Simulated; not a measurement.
## Why doesn't this Ni calculation finish?

We look at Ni: a measured crystal structure (space group Fm-3m), with 1 atom per cell. Source: COD entry 2100646; it may be a high-temperature, high-pressure or metastable form.

These are results of DFT, PBE, PAW, plane waves, scalar-relativistic, not measurements.

```yaml
crystal:
  lattice:
    - [0.0, 1.76255, 1.76255]
    - [1.76255, 0.0, 1.76255]
    - [1.76255, 1.76255, 0.0]
  atoms:
    - { symbol: Ni, position: [0.0, 0.0, 0.0], spin: 2.0 }
magnetization:
  spin_polarized: true
hamiltonian:
  xc: pbe
  pseudopotentials: { kind: paw }
basis:
  ecutwfc: 420
kpoints:
  mp_grid: { grid: [13, 13, 13] }
scf:
  occupations: { method: fermi_dirac, width: 0.05 }
  lower_state_search: "off"
  algorithm: density_mixing
  max_iter: 60
  mixing: { algorithm: anderson, ndim: 1, beta: 0.05, preconditioner: none }
output:
  forces: true
  stress: true
```

The starting density is a sum of atomic densities.

A small moment in a metal is sensitive to the mesh and the smearing. With one magnetic atom in the cell its copies can only be parallel; orders in a larger cell may lie lower. Only one magnetic start was run, with no search, so the state need not be the lowest.

Command:
```sh
dft run input.yaml --threads 2 --pin off --max-ram 5120MiB --backend cpu --events-out ev --progress --plain --runs-dir out
```

Time: 3.9 s on 2 threads of Intel(R) Xeon(R) Platinum 8488C (Sapphire Rapids), on a shared host, peak memory 0.26 GiB.

```
SCF iter   1: F=—  HF=-5839.455070 eV  |F-HF|=—  |Δ(HF+E_count)|=         —  Δρ=1.25e-1 (↑1.14e-1 ↓1.25e-1)  dr2=9.62e-3  dr2_m=1.42e0  M=0.951 μB ∫|m|=1.053 μB  β_m=0.10  ethr=5.50e-5  ⟨swp⟩=1.0  Hψ=15954  notcnv=0
Mixer restart at iter 1: flushing history
spin-set hold released at iteration 1 (the charge has settled, or the pull on large starting moments outlasts its swing): the magnetisation degrees of freedom join the quasi-Newton model from the next iteration; the mixer history was flushed
SCF iter   2: F=—  HF=-5839.481342 eV  |F-HF|=—  |Δ(HF+E_count)|=   2.63e-2  Δρ=1.14e-1 (↑1.04e-1 ↓1.14e-1)  dr2=8.91e-3  dr2_m=1.18e0  M=0.945 μB ∫|m|=1.050 μB  β_m=0.10  ethr=5.35e-5  ⟨swp⟩=1.0  Hψ=2352  notcnv=0
SCF iter   3: F=—  HF=-5839.502462 eV  |F-HF|=—  |Δ(HF+E_count)|=   2.11e-2  Δρ=1.04e-1 (↑9.38e-2 ↓1.04e-1)  dr2=8.46e-3  dr2_m=9.77e-1  M=0.936 μB ∫|m|=1.045 μB  β_m=0.10  ethr=4.95e-5  ⟨swp⟩=1.0  Hψ=2352  notcnv=0
SCF iter   4: F=—  HF=-5839.519258 eV  |F-HF|=—  |Δ(HF+E_count)|=   1.68e-2  Δρ=9.52e-2 (↑8.48e-2 ↓9.52e-2)  dr2=8.16e-3  dr2_m=8.06e-1  M=0.926 μB ∫|m|=1.039 μB  β_m=0.11  ethr=4.70e-5  ⟨swp⟩=1.0  Hψ=2352  notcnv=0
SCF iter   5: F=—  HF=-5839.532432 eV  |F-HF|=—  |Δ(HF+E_count)|=   1.32e-2  Δρ=8.68e-2 (↑7.65e-2 ↓8.68e-2)  dr2=7.97e-3  dr2_m=6.63e-1  M=0.914 μB ∫|m|=1.033 μB  β_m=0.11  ethr=4.54e-5  ⟨swp⟩=1.0  Hψ=2352  notcnv=0
[... 48 iterations left out ...]
SCF iter  54: F=—  HF=-5839.710560 eV  |F-HF|=—  |Δ(HF+E_count)|=   1.44e-3  Δρ=2.78e-3 (↑1.34e-3 ↓2.78e-3)  dr2=1.89e-4  dr2_m=3.54e-4  M=0.650 μB ∫|m|=0.769 μB  β_m=0.20  ethr=1.15e-6  ⟨swp⟩=1.0  Hψ=2360  notcnv=0
SCF iter  55: F=—  HF=-5839.711909 eV  |F-HF|=—  |Δ(HF+E_count)|=   1.35e-3  Δρ=2.63e-3 (↑1.27e-3 ↓2.63e-3)  dr2=1.73e-4  dr2_m=3.16e-4  M=0.649 μB ∫|m|=0.768 μB  β_m=0.20  ethr=1.05e-6  ⟨swp⟩=1.0  Hψ=2376  notcnv=0
SCF iter  56: F=—  HF=-5839.713175 eV  |F-HF|=—  |Δ(HF+E_count)|=   1.27e-3  Δρ=2.50e-3 (↑1.20e-3 ↓2.50e-3)  dr2=1.57e-4  dr2_m=2.83e-4  M=0.648 μB ∫|m|=0.766 μB  β_m=0.20  ethr=9.59e-7  ⟨swp⟩=1.0  Hψ=2360  notcnv=0
SCF iter  57: F=—  HF=-5839.714360 eV  |F-HF|=—  |Δ(HF+E_count)|=   1.18e-3  Δρ=2.37e-3 (↑1.13e-3 ↓2.37e-3)  dr2=1.44e-4  dr2_m=2.54e-4  M=0.647 μB ∫|m|=0.764 μB  β_m=0.20  ethr=8.74e-7  ⟨swp⟩=1.0  Hψ=2368  notcnv=0
SCF iter  58: F=—  HF=-5839.715467 eV  |F-HF|=—  |Δ(HF+E_count)|=   1.11e-3  Δρ=2.25e-3 (↑1.07e-3 ↓2.25e-3)  dr2=1.31e-4  dr2_m=2.28e-4  M=0.647 μB ∫|m|=0.762 μB  β_m=0.20  ethr=7.97e-7  ⟨swp⟩=1.0  Hψ=5400  notcnv=0
SCF iter  59: F=—  HF=-5839.716502 eV  |F-HF|=—  |Δ(HF+E_count)|=   1.03e-3  Δρ=2.14e-3 (↑1.01e-3 ↓2.14e-3)  dr2=1.19e-4  dr2_m=2.06e-4  M=0.646 μB ∫|m|=0.761 μB  β_m=0.20  ethr=7.27e-7  ⟨swp⟩=1.0  Hψ=5375  notcnv=0
SCF iter  60: F=—  HF=-5839.717468 eV  |F-HF|=—  |Δ(HF+E_count)|=   9.66e-4  Δρ=2.04e-3 (↑9.60e-4 ↓2.04e-3)  dr2=1.09e-4  dr2_m=1.86e-4  M=0.646 μB ∫|m|=0.759 μB  β_m=0.20  ethr=6.63e-7  ⟨swp⟩=1.0  Hψ=5399  notcnv=0
did not converge after 60 iterations: onsite_residual = 1.62e-2 (threshold 1.00e-7), under the density mixer `anderson` [...]
```

Problem. Diagnose the failure and say what to change.

Solution. The residual is still falling at the end, but too slowly: by 3.9 decades in 60 iterations (from 1.4e+00 to 1.9e-04 eV); the run has run out of iterations. The test that isn't met at the end is that of the on-site occupations (PAW one-centre and Hubbard) (residual 1.62e-2 eV). The setting at fault is “linear mixing, β 0.05, no preconditioner”: with the default settings (MSR1 mixing, preconditioner none) the same cell converges in 10 iterations, spin-polarised, site moments Ni1 0.67 μB, total 0.63 μB per cell, no gap on the k-mesh. With simple mixing and a small β each step removes only a small part of the error. Changes that cure it: a switch to direct minimisation allowed after 20 iterations, with a limit of 60 (26 iterations); mixing history raised to 8 (34 iterations). No help: Kerker preconditioner added (still too slow, last residual 5e-04 eV).
